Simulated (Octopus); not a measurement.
**SnS2 (Berndtite-2T) in Octopus: convergence with threshold**

Input of the first run (threshold 0.01); the others differ in this setting and in those tied to it:

Contents of inp:

```
CalculationMode = gs
UnitsOutput = eV_Angstrom
PeriodicDimensions = 3
ExperimentalFeatures = yes
PseudopotentialSet = pseudodojo_lda
%LatticeParameters
 3.639*angstrom | 3.639*angstrom | 5.868*angstrom
%
%LatticeVectors
 1 | 0 | 0
 -0.5 | 0.8660254038 | 0
 0 | 0 | 1
%
%Coordinates
 "Sn" | 0*angstrom | 0*angstrom | 0*angstrom
 "S" | 1.8195000002*angstrom | 1.0504888147*angstrom | 4.401*angstrom
 "S" | -0.0000000002*angstrom | 2.1009776297*angstrom | 1.467*angstrom
%
%Spacing
 0.15162500*angstrom | 0.15162500*angstrom | 0.15442105*angstrom
%
DerivativesOrder = 8
%KPointsGrid
 5 | 5 | 3
%
KPointsUseSymmetries = yes
XCFunctional = gga_x_pbe_sol + gga_c_pbe_sol
DFTULevel = dft_u_acbn0
AOTruncation = ao_box
UseAllAtomicOrbitals = yes
SmearingFunction = fermi_dirac
Smearing = 0.05*eV
ExtraStates = 7
Eigensolver = chebyshev_filter
ConvRelDens = 0.01
MaximumIter = 120
%Output
 occ_matrices
 effectiveU
%
```

Potentials or basis: pseudodojo_lda (PseudoDojo 0.4, LDA).

The run is started by

```bash
$ OMP_NUM_THREADS=1 octopus > out.log
```

Hardware: 1 thread of Arm Neoverse V1, with other jobs on the host.

```tsv
threshold	energy less the tightest run, at zero smearing (meV/atom)	largest force (eV/Å)	gap on the mesh (eV)	SCF cycles	CPU time (s)	peak memory (GiB)
0.01	7.44	1.234	1.840	4	67	0.37
0.001	0.14	0.955	1.879	8	100	0.37
0.0001	0.02	0.955	1.879	10	120	0.37
1e-05	-0.01	0.956	1.879	12	140	0.37
1e-06	0.00	0.957	1.879	14	170	0.37
1e-07	0.00	0.957	1.879	18	200	0.37
1e-08	0.00	0.957	1.879	21	230	0.37
```

Against the tightest run, the energy stays within 1 meV/atom from 0.001 on; the largest force stays within 0.005 eV/Å from 0.001 on; the gap on the mesh stays within 0.01 eV from 0.001 on. The tightest run that finished is the yardstick and may itself not be fully converged.

Caveat, for the tightest run too: ACBN0's U hangs on the orbitals chosen and wasn't checked against another program; the potentials were made for another functional, which shifts forces and pressure; spin-orbit coupling is left out, which moves the levels of the heavy elements; an odd mesh through Γ misses points on the zone boundary, where band edges often lie.
